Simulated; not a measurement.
## PdSeO3, a database entry at a rescaled volume

```
Se Pd O
1.0
     3.85052    0.00000    0.00000
     0.00000    6.35449    0.00000
    -0.67527    0.00000    6.00780
Se Pd O
2 2 6
Direct
  0.56076 0.25000 0.32661
  0.43924 0.75000 0.67339
  0.00000 0.00000 0.00000
  0.00000 0.50000 0.00000
  0.29790 0.04070 0.28730
  0.70210 0.54070 0.71270
  0.70210 0.95930 0.71270
  0.29790 0.45930 0.28730
  0.70880 0.25000 0.06020
  0.29120 0.75000 0.93980
```

Single point with PBEsol, no spin polarisation. Cutoff 420 eV, PAW datasets, 7×4×4 Γ-centred k mesh, fermi-dirac filling (width 0.1 eV).

Q: Is it stable against the elements?

A: -0.65 eV an atom against the elements' usual phases (free molecules for gases, crystals otherwise, with no correction for O₂ or N₂), so it is bound against them; other compounds may still compete. Relaxing would lower it.

Q: Describe some of the short contacts.

A: Se–O at 1.67 Å: least valence density 1.53 e/Å³ and ELF 0.71 there, a shared, covalent-like contact. Pd–O at 1.99 Å: least valence density 0.79 e/Å³ and ELF 0.21 there. These are pseudo-fields; inside the PAW spheres they differ from the all-electron ones.

Q: Where is the largest force?

A: The largest is on Se1 (and as large on other atoms): 1.64 eV/Å, components (0.86, 0.00, 1.40). It makes 115° with the line to a nearest neighbour, O5 at 1.67 Å.

Q: Is there a gap, and of what kind?

A: The gap is 1.17 eV, indirect (the least direct gap found is 1.47 eV).

Q: Give the Bader charges.

A: Bader charges in e: Pd +0.89, Se +2.04, O -1.00 to -0.93. In the mean Se gives up most and O takes most.

Origin: a database entry at a rescaled volume. Caveats: atoms or cell far from equilibrium.

The run behind this (10 atoms in its input) took 2.3 min (wall time) on one thread (processor not recorded). The program was a development build.
